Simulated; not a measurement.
KMnF3:

```
Mn K F
1.0
     4.18930    0.00000    0.00000
     0.00000    4.18930    0.00000
     0.00000    0.00000    4.18930
Mn K F
1 1 3
Direct
  0.00000 0.00000 0.00000
  0.50000 0.50000 0.50000
  0.00000 0.00000 0.50000
  0.00000 0.50000 0.00000
  0.50000 0.00000 0.00000
```

Base run:

| Property | Result |
| --- | --- |
| Program | unnamed code |
| Functional | LDA |
| Potentials or basis | all-electron LAPW, scalar-relativistic |
| Cutoff | 348 eV |
| Density cutoff | 1392 eV |
| Basis error allowed | 0.002 eV/atom |
| k mesh | 6 × 6 × 6 |
| Occupations | fermi-dirac, width 0.05 eV |
| Spin | collinear spin, ferromagnetic start |
| Starting moments | [4.0, 0.0, 0.0, 0.0, 0.0] μB |

Its results: band gap on the k mesh 0.88 eV, indirect (least direct gap 1.64 eV); pressure -4.6 GPa; net moment 5.00 μB per cell; site moments Mn +4.44; K +0.00; F +0.09 μB.

Question: The run is repeated on the same cell with these changes: functional from LDA to r2SCAN. What comes out?

Answer: Band gap on the k mesh 2.03 eV, indirect (least direct gap 3.44 eV); pressure -0.3 GPa; net moment 5.00 μB per cell; site moments Mn +4.54; K -0.00; F +0.07 μB.

r2SCAN gives the wider gap, since meta-GGAs in the generalised Kohn-Sham scheme recover part of the derivative discontinuity.

Caveats: a cell with one magnetic atom can't hold antiferromagnetic order, which such compounds often take.

Not every run made on this cell is shown here.

Wall times with 5 atoms in the input: LDA band structure, 24 s; r2SCAN band structure, 34 s. They ran on 4 threads of Arm Neoverse V1. Launch command: `dft run input.yaml --threads 4 --pin off --max-ram 14336MiB --backend cpu --events-out ev --progress --plain --runs-dir out`. This isn't a like-for-like benchmark. The hosts were shared, so the times are rough. The program was a development build.
